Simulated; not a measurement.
**Random displacements in SiO₂**

Method: DFT PBEsol, scalar-relativistic, plane waves, PAW. Settings: plane waves to 420 eV, k-mesh 4×4×4 (Γ-centred), Gaussian smearing 0.05 eV. No spin polarisation. Energies are free energies at this smearing, counted from the undisturbed cell; pressure is positive in compression.

The starting cell (relaxed at this level; this form isn't the usual structure):

```
Si O
1.0
     3.76540   -8.12846    0.00000
     3.76540    8.12846    0.00000
     0.00000    0.00000    5.25142
Si O
6 12
Direct
  0.01028 0.40261 0.25000
  0.40261 0.01028 0.75000
  0.59739 0.98972 0.25000
  0.98972 0.59739 0.75000
  0.44302 0.55698 0.25000
  0.55698 0.44302 0.75000
  0.00000 0.50000 0.50000
  0.50000 0.00000 0.50000
  0.50000 0.00000 0.00000
  0.00000 0.50000 0.00000
  0.20998 0.43627 0.25000
  0.43627 0.20998 0.75000
  0.56373 0.79002 0.25000
  0.79002 0.56373 0.75000
  0.83073 0.16927 0.25000
  0.16927 0.83073 0.75000
  0.50000 0.50000 0.00000
  0.50000 0.50000 0.50000
```

The atoms are displaced (Å, in the unstrained cell):

```csv
atom,ux,uy,uz
Si1,0.088,-0.178,0.242
Si2,-0.217,-0.019,0.150
Si3,0.173,-0.162,0.024
Si4,-0.452,-0.396,-0.135
Si5,0.175,0.456,0.297
Si6,-0.096,-0.358,0.195
O7,0.020,0.059,-0.015
O8,-0.139,-0.209,0.150
O9,-0.182,0.370,-0.191
O10,-0.166,-0.390,-0.006
O11,0.100,0.096,-0.056
O12,-0.164,0.309,-0.144
O13,0.137,-0.044,-0.069
O14,0.563,0.115,-0.137
O15,-0.308,-0.183,0.389
O16,0.016,0.115,-0.107
O17,0.164,0.189,-0.376
O18,0.288,0.229,-0.211
```

Strain (Voigt, engineering shear): (-0.0036, 0.0143, -0.0005, -0.0045, -0.0062, 0.0028).

(1) What are the energy change, the stress and the forces?

Results:

(1) ΔE = 2303.7 meV/atom; stress (xx, yy, zz, yz, xz, xy; compression positive) (40.99, 12.98, 42.53, -10.06, 16.01, -18.33) GPa; gap on the mesh 0.11 eV.
| atom | Fx (eV/Å) | Fy | Fz |
| --- | --- | --- | --- |
| Si1 | -8.44 | 4.89 | -4.57 |
| Si2 | -13.73 | 26.04 | -54.44 |
| Si3 | -38.93 | 20.54 | -8.17 |
| Si4 | 1.48 | 18.04 | 32.43 |
| Si5 | -6.93 | -5.26 | -2.24 |
| Si6 | 10.18 | 8.30 | 1.34 |
| O7 | 2.46 | -11.31 | -27.55 |
| O8 | 0.82 | -0.33 | -2.53 |
| O9 | 22.07 | -30.21 | 56.89 |
| O10 | -1.30 | 1.13 | -1.04 |
| O11 | 2.13 | -4.43 | -0.48 |
| O12 | -6.58 | -4.77 | -1.45 |
| O13 | 7.96 | 4.25 | -5.11 |
| O14 | -6.77 | -4.41 | 0.87 |
| O15 | 43.92 | -13.82 | 10.47 |
| O16 | -6.92 | 0.10 | -1.05 |
| O17 | -0.67 | -1.87 | 1.10 |
| O18 | -0.75 | -6.87 | 5.54 |

Cost: 1 run of about 1.5 core-minutes, on Arm Neoverse V2 (shared hosts).